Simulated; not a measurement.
**YbSn: changes ranked by their effect on the pressure**

```yaml
crystal:
  lattice:
    - [3.50725, 0.00000, 0.00000]
    - [0.00000, 3.50725, 0.00000]
    - [0.00000, 0.00000, 4.40000]
  atoms:
    - { symbol: Yb, position: [0.50000, 0.50000, 0.50000] }
    - { symbol: Sn, position: [0.00000, 0.00000, 0.00000] }
```

Atoms are numbered in the order listed.

The cell is COD entry 1541076, as deposited and not checked against the literature; nothing was relaxed.

Semilocal functionals without a Hubbard term describe localised f shells poorly; where the shell is localised, the real material differs.

Method: DFT, PBE, all-electron LAPW, scalar-relativistic.

Sampling and basis: a Γ-centred 12×12×9 k mesh, Fermi–Dirac smearing of 0.08 eV, basis error target 1 meV/atom, no spin polarisation.

Spin–orbit coupling is off unless a change turns it on.

In this reference run the pressure is 0.1 GPa (positive in compression). Each change below is made alone, on the same k mesh, with fractional coordinates held unless an atom is moved; x, y and z are the Cartesian axes.

Q: Order the changes by the shift of the pressure, most negative first.
A. functional r2scan
B. volume scaled by 0.98
C. functional lda
D. no relativity
E. volume scaled by 1.02
F. spin-orbit coupling on

A: C (-4.9 GPa), A (-1.2 GPa), E (-0.9 GPa), F (-0.3 GPa), B (+1.0 GPa), D (+5.5 GPa).

Timing: 7 timed runs behind this (inputs of 2 atoms) needed 23 s to 8.8 min of wall time each (median 51 s), on one thread (processor not recorded). The program was a development build.
